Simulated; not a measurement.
Working through a conversion between chain and input file of AgBiO₃, space group Cmmm

Program: an electronic-structure code through its Python package.

`agbio3.yaml`
```yaml
crystal:
  lattice:
    - [3.974791, -5.378749, 0.0]
    - [3.974791, 5.378749, 0.0]
    - [0.0, 0.0, 3.490881]
  atoms:
    - { symbol: Ag, position: [0.0, 0.0, 0.0] }
    - { symbol: Ag, position: [0.5, 0.5, 0.0] }
    - { symbol: Bi, position: [0.0, 0.5, 0.5] }
    - { symbol: Bi, position: [0.5, 0.0, 0.5] }
    - { symbol: O, position: [0.044725, 0.309933, 0.0] }
    - { symbol: O, position: [0.309933, 0.044725, 0.0] }
    - { symbol: O, position: [0.357737, 0.642263, 0.5] }
    - { symbol: O, position: [0.642263, 0.357737, 0.5] }
    - { symbol: O, position: [0.955275, 0.690067, 0.0] }
    - { symbol: O, position: [0.690067, 0.955275, 0.0] }
kpoints:
  mp_grid: { grid: [3, 3, 5] }
hamiltonian:
  xc: pbesol
scf:
  occupations: { method: fixed }
basis:
  ecutwfc: 420
output:
  stress: true
  eigenvalues: true
relax:
  f_tol: 0.01
```

Run as a notebook:

```python
import dft as az

model = az.Calculation.from_yaml('agbio3.yaml')
print(model.to_python())
```

    (
        az.Lattice.of(((3.974791, -5.378749, 0.0), (3.974791, 5.378749, 0.0), (0.0, 0.0, 3.490881)))
        .atom("Ag", (0.0, 0.0, 0.0))
        .atom("Ag", (0.5, 0.5, 0.0))
        .atom("Bi", (0.0, 0.5, 0.5))
        .atom("Bi", (0.5, 0.0, 0.5))
        .atom("O", (0.044725, 0.309933, 0.0))
        .atom("O", (0.309933, 0.044725, 0.0))
        .atom("O", (0.357737, 0.642263, 0.5))
        .atom("O", (0.642263, 0.357737, 0.5))
        .atom("O", (0.955275, 0.690067, 0.0))
        .atom("O", (0.690067, 0.955275, 0.0))
        .calculation()
        .basis(cutoff=420.0)
        .kpoints(3, 3, 5)
        .functional("pbesol")
        .occupations(method="fixed")
        .relax(force_tolerance=0.01)
        .stress()
        .band_table(publish=True)
    )

The input is only written out: it wasn't run, and its settings aren't tested. The structure comes from a database and needn't be a stable phase.

Cost: the run behind this (10 atoms in its input) took 0.5 s (wall time) on one thread of Arm Neoverse V1. The host was shared with other jobs. The program was a development build.
